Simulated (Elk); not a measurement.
# TbO2: equation of state with PBEsol

Crystal: TbO2.

```
CELL_PARAMETERS angstrom
0.00000 2.61000 2.61000
2.61000 0.00000 2.61000
2.61000 2.61000 0.00000
ATOMIC_POSITIONS crystal
Tb 0.00000 0.00000 0.00000
O 0.75000 0.75000 0.75000
O 0.25000 0.25000 0.25000
```

- Program: Elk 11.2.3 (patched build)
- Task: equation of state
- Functional: PBEsol
- Potentials or basis: APW+lo converged
- rgkmax: 10
- k mesh: 9 × 9 × 9
- Occupations: fermi-dirac, width 0.05 eV
- Spin: collinear spin, ferromagnetic start
- Seed fields in the spheres: [6.0, 0.0, 0.0] a.u.

The equilibrium volume is 12.07 Å³/atom. The bulk modulus is 188 GPa and the pressure derivative of the bulk modulus is 4.7.

Energy against volume, from the lowest point:
```
volume (Å³/atom)  energy (meV/atom)
          11.142              49.31
          11.379              26.34
          11.616              10.99
          11.853               2.41
          12.090               0.00
          12.327               2.99
          12.564              10.82
```

All runs of the series together: 23 min on 4 threads of Arm Neoverse V2, on a shared host.

Caveat: no other magnetic states were tried; the magnetic or orbital state may not be the lowest; without U or exact exchange the f levels are misplaced, which can close gaps and shift moments and volumes. Zero-point motion and thermal expansion aren't in these numbers.
